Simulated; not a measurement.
A plane-wave DFT run (scalar-relativistic PAW potentials unless the input names others): input and command.

```yaml
crystal:
  lattice:
    - [3.1414322091, 0.0, 0.0]
    - [-1.5707161046, 2.7205600974, 0.0]
    - [0.0, 0.0, 18.1181926994]
  atoms:
    - { symbol: S, position: [0.6666666667, 0.3333333333, 0.4139485723] }
    - { symbol: Mo, position: [0.3333333333, 0.6666666667, 0.5] }
    - { symbol: S, position: [0.6666666667, 0.3333333333, 0.5860514277] }
basis:
  ecutwfc: 420
kpoints:
  mp_grid: { grid: [9, 9, 1] }
hamiltonian:
  xc: pbesol
scf:
  occupations: { method: fixed }
  max_iter: 80
output:
  forces: true
  eigenvalues: true
  stress: true
efield:
  axis: 3
  dipole_correction: true
  ramp_width: 0.04
```

```bash
dft run input.yaml --threads 1 --pin off --max-ram 2560MiB --backend cpu --events-out ev --progress --plain --runs-dir out
```

Abridged log:
```
Pseudopotentials: kind: paw
Pseudopotential: S, paw, valence charge 6, recommended cutoff 420 eV (normal)
Pseudopotential: Mo, paw, valence charge 14, recommended cutoff 420 eV (normal)
Functional definition: PBEsol
Crystal: 3 atoms, lattice volume = 154.846 Å³
Basis set: ecut = 420 eV, 2989 PW (Γ), exchange–correlation on 48×48×250 points (8 copies of the dense FFT grid, shifted against one another)
Bands: 17, of which v1, the nominal top of the filled ones, is band 13 counted from 1 (12 counted from 0)
Symmetry: 6 space group operations
k-points: 12 of 81 (time reversal used)
Initial density: superposition of atomic densities (neutral atoms: chi_scale 0, normalization atom), corrected by the library's trained network
Initial wavefunctions: pseudopotential atomic-orbital guess
Functional: x = pbesol(κ = 0.804, μ = 0.12345679), c = pbesol(β = 0.046)
SCF iter   1: F=—  HF=-6670.139929 eV  |F-HF|=—  |Δ(HF+E_count)|=         —  Δρ=4.31e-3  dr2=3.82e-2  ethr=1.77e-3  p=0.000 e·Å  D=2.38e-14 V/Å  ΔV_dip= 0.00 eV  dr2_dipole=5.51e-9  V_vac-E_F(+/−)=6.23/6.23 eV  ⟨swp⟩=6.4  Hψ=1102  notcnv=0  defer=21
efield: sawtooth ramp at fractional position 0.9800 (placed from the atoms, in the widest stretch of the axis that holds none; the zero of the levels goes with the place), width 0.0400; the density the first Hamiltonian is built on has a dipole p = 0.000 e·Å; the dipole correction subtracts the counter field D = 2.38e-14 V/Å, which shifts the + side's vacuum level by  0.00 eV against the − side's; the planar-averaged density in the ramp window peaks in size at 5.6e-5 e/Å³
SCF iter   2: F=—  HF=-6670.161640 eV  |F-HF|=—  |Δ(HF+E_count)|=   2.17e-2  Δρ=5.74e-3  dr2=1.58e-1  ethr=1.47e-4  p=0.000 e·Å  D=5.68e-5 V/Å  ΔV_dip= 0.00 eV  dr2_dipole=1.15e-7  V_vac-E_F(+/−)=5.74/5.74 eV  ⟨swp⟩=3.9  Hψ=546  notcnv=0  defer=24  κ⁻¹=1.0e0(r=1)
density mixer auto → broyden: gapped, with few screened modes (density of states about μ 0.09 of a free-electron gas's, 10 screened modes)
SCF iter   3: F=—  HF=-6670.140308 eV  |F-HF|=—  |Δ(HF+E_count)|=   2.13e-2  Δρ=1.52e-3  dr2=1.45e-3  ethr=1.47e-4  p= 0.000 e·Å  D=-2.48e-5 V/Å  ΔV_dip=0.00 eV  dr2_dipole=5.06e-8  V_vac-E_F(+/−)=6.04/6.04 eV  ⟨swp⟩=2.9  Hψ=338  notcnv=0  defer=23  κ⁻¹=3.9e-3(r=2)
SCF iter   4: F=—  HF=-6670.142062 eV  |F-HF|=—  |Δ(HF+E_count)|=   1.75e-3  Δρ=4.15e-4  dr2=7.34e-5  ethr=5.59e-6  p=0.000 e·Å  D=2.02e-4 V/Å  ΔV_dip= 0.00 eV  dr2_dipole=2.25e-6  V_vac-E_F(+/−)=5.98/5.99 eV  ⟨swp⟩=2.2  Hψ=360  notcnv=0  defer=24  κ⁻¹=2.2e-4(r=3)
SCF iter   5: F=—  HF=-6670.142116 eV  |F-HF|=—  |Δ(HF+E_count)|=   5.42e-5  Δρ=1.69e-4  dr2=4.02e-4  ethr=2.82e-7  p=-0.001 e·Å  D=-1.50e-3 V/Å  ΔV_dip=0.03 eV  dr2_dipole=1.21e-4  V_vac-E_F(+/−)=5.98/5.96 eV  ⟨swp⟩=3.2  Hψ=459  notcnv=0  defer=23  κ⁻¹=2.1e-4(r=4)
SCF iter   6: F=—  HF=-6670.142075 eV  |F-HF|=—  |Δ(HF+E_count)|=   4.13e-5  Δρ=2.92e-5  dr2=1.46e-6  ethr=2.82e-7  p=0.000 e·Å  D=7.37e-5 V/Å  ΔV_dip= 0.00 eV  dr2_dipole=2.18e-7  V_vac-E_F(+/−)=5.97/5.97 eV  ⟨swp⟩=2.0  Hψ=262  notcnv=0  defer=23  κ⁻¹=6.5e-6(r=5)
SCF iter   7: F=-6670.142075 eV  HF=-6670.142075 eV  |F-HF|=7.23e-8  |Δ(HF+E_count)|=   6.19e-7  Δρ=9.81e-6  dr2=9.93e-8  ethr=3.85e-10  p= 0.000 e·Å  D=-3.36e-6 V/Å  ΔV_dip=0.00 eV  dr2_dipole=2.23e-9  V_vac-E_F(+/−)=5.97/5.97 eV  ⟨swp⟩=9.7  Hψ=1626  notcnv=0
SCF 1 converged in 7 iterations: F = -6670.142075 eV  dr2 = 9.93e-8
SCF converged after 7 iterations
Stability not checked: this state was not tested for a lower state beside it, because the mixer in use, unlike msr1, does not test its closes by its own steps (another_mixer; see scf.mixing.algorithm and scf.lower_state_search)
Free energy (F): -6670.142075 eV
Harris-Foulkes:  -6670.142075 eV  (|F-HF|=7.23e-8)
Internal energy: -6670.142075 eV  (E = F + TS)
E sigma→0 (E₀):  -6670.142075 eV
Fermi energy:    -0.398657 eV
Dipole field:    D = -0.000076 V/Å  (p = -0.000065 e·Å, saw-weighted, corrected)
Work function:   Φ+ = 5.9684 eV   Φ− = 5.9670 eV
Levels:          The Fermi level and band energies are counted from a zero that moves with the ramp; work functions are not
--- Forces (eV/Å), atoms counted from 1 ---
  atom   1  S      0.00000000     0.00000000     0.01978933
  atom   2  Mo     0.00000000     0.00000000    -0.00003871
  atom   3  S      0.00000000     0.00000000    -0.01983243
--- Stress (GPa, compression-positive) ---
       -0.050719       0.000000       0.000000
        0.000000      -0.050719       0.000000
        0.000000       0.000000      -0.063803
  P = ⅓ Tr σ = -0.0551 GPa (-0.551 kbar)
```

One setting here is unusual or wrong in general: fixed occupations typed without regard to the gap (scf.occupations: {"method": "gaussian", "width": 0.05} → {"method": "fixed"}). For this cell it did little harm to the result: the run converged in 7 SCF iterations (reference: 8) with an energy at zero smearing within 0.01 meV/atom of the reference's, pressure -0.06 GPa (averaged over a cell that holds vacuum), largest force 0.020 eV/Å, gap on the mesh 1.80 eV. A reference run from the same start on usual settings converged with pressure -0.06 GPa (averaged over a cell that holds vacuum), largest force 0.020 eV/Å, gap on the mesh 1.80 eV.

The run took 4.8 s on 1 thread of Arm Neoverse V1 (shared host), peak memory 0.33 GiB.